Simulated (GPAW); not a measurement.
PtS2:

```
Pt S
1.0
     3.54320    0.00000    0.00000
    -1.77160    3.06850    0.00000
     0.00000    0.00000    5.03880
Pt S
1 2
Direct
  0.00000 0.00000 0.00000
  0.66667 0.33333 0.77300
  0.33333 0.66667 0.22700
```

| Item | Value |
| --- | --- |
| Program | GPAW 26.7.0 |
| Task | relaxation of cell and atoms |
| Functional | PBEsol |
| Dispersion | D3(BJ)+ATM |
| Potentials or basis | PAW data sets generated in the run's folder for this functional |
| Cutoff | 600 eV |
| Basis | pw |
| k mesh | 6 × 6 × 4 |
| Occupations | fermi-dirac, width 0.05 eV |
| Spin | no spin polarisation |

At the start: pressure 3.7 GPa; volume 18.26 Å³/atom.

Question: How do energy, volume and symmetry change on relaxing?

Answer: Over 14 steps the energy falls by 50.4 meV/atom and the volume is 16.30 Å³/atom (-10.7 %); space group P-3m1 (No. 164, to 0.05 Å).

The path:
| step | energy change (eV) | largest force (eV/Å) | pressure (GPa) | volume (Å³) |
| --- | --- | --- | --- | --- |
| 1 | 0.0000 | 0.9851 | 3.69 | 54.78 |
| 2 | -0.0293 | 0.6985 | 1.50 | 55.11 |
| 3 | -0.0552 | 0.1915 | -2.07 | 55.54 |
| 4 | -0.0594 | 0.1100 | -2.43 | 55.41 |
| 5 | -0.0754 | 0.1245 | -2.71 | 54.38 |
| 6 | -0.0843 | 0.1688 | -1.75 | 53.30 |
| 7 | -0.0901 | 0.0911 | -0.21 | 52.38 |
| 8 | -0.0941 | 0.0076 | 0.83 | 51.90 |
| 9 | -0.1016 | 0.1535 | 2.13 | 51.20 |
| 10 | -0.1157 | 0.3232 | 3.54 | 50.02 |
| 11 | -0.1339 | 0.3929 | 4.12 | 48.52 |
| 12 | -0.1453 | 0.2711 | 2.28 | 48.55 |
| 13 | -0.1510 | 0.0744 | 0.22 | 49.01 |
| 14 | -0.1512 | 0.0011 | 0.01 | 48.91 |

Final structure:
```xyz
3
Lattice="3.5646 0.0000 0.0000 -1.7823 3.0870 0.0000 0.0000 0.0000 4.4448" Properties=species:S:1:pos:R:3 pbc="T T T"
Pt    0.0000    0.0000    0.0000
S     1.7823    1.0290    3.2555
S     0.0000    2.0580    1.1894
```

Caveat: the real-space grid changes only in steps as the cell moves; pairwise dispersion overbinds metals, which lowers pressure and volume.

Cost: the GPAW run behind this (3 atoms in its input) needed 6.4 min of wall time on one thread of Intel Xeon Platinum 8259CL (Skylake/Cascade Lake). The host was shared with other jobs, which can slow a run.
